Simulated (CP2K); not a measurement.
CaC2 under changes of volume

One of the cells (15.974 Å³/atom); the others are scaled copies at fixed shape and fractional positions:

```
Ca C
1.0
     4.21148    0.00000    0.00000
     0.65784    4.15978    0.00000
    -2.43466   -2.07989    2.73551
Ca C
1 2
Direct
  0.00000 0.00000 0.00000
  0.40211 0.40211 0.00000
  0.59789 0.59789 0.00000
```

The cell comes from a database or a generator and needn't be the stable form of this composition.

```yaml
Program: CP2K 2026.2
Functional: PBEsol
Potentials_or_basis: POTENTIAL_UZH Ca GTH-PBE-q10, C GTH-PBE-q4; TZVP-MOLOPT-PBE-GTH basis
Density_cutoff: 6123 eV
k_mesh: 10 × 10 × 10
Occupations: fermi-dirac, width 0.05 eV
Spin: no spin polarisation
```

```csv
volume (Å³/atom),energy over the lowest point (meV/atom),pressure (GPa),gap on the mesh (eV),largest force (eV/Å)
15.016,16.92,6.2,1.08,2.925
15.335,6.88,3.9,1.12,2.244
15.655,?,?,?,?
15.974,0.00,-0.3,1.21,1.001
16.294,2.35,-2.1,1.25,0.435
16.613,8.10,-3.7,1.28,0.100
16.933,16.94,-5.2,1.32,0.603
```

Task: What does the run at 15.655 Å³/atom give?

Result: Energy over the lowest point 1.38 meV/atom; pressure 1.7 GPa; gap on the mesh 1.17 eV; largest force 1.603 eV/Å.

Worked out: A Birch-Murnaghan fit of order 3 (a polynomial in V^(-2/3)) to the other rows has its minimum at 15.93 Å³/atom with B0 = V·E''(V) = 95 GPa and B' = 3.9 at fixed shape and positions, which overstates the stiffness. It gives 1.37 meV/atom at 15.655 Å³/atom, against the run's 1.38, and -dE/dV = 1.7 GPa, against 1.7. A straight line through the other rows of the gap, of slope 2.01 eV per unit of ln V, gives 1.16 eV, against the run's 1.17.

Energies are extrapolated to zero smearing.

Caveats: the potentials were made for another functional, which shifts forces and pressure; the basis of atomic orbitals isn't converged, which shifts pressures, moduli and gaps.

A mesh can miss the band edges.

Timing: 7 timed runs behind this (PBEsol single point; inputs of 3 atoms) needed 41 to 63 s of wall time each (median 44 s), on one thread of Arm Neoverse V1. Launch command: `OMP_NUM_THREADS=1 cp2k.psmp -i cac2_eos.inp -o cac2_eos.out`. The hosts were shared, so the times are rough.
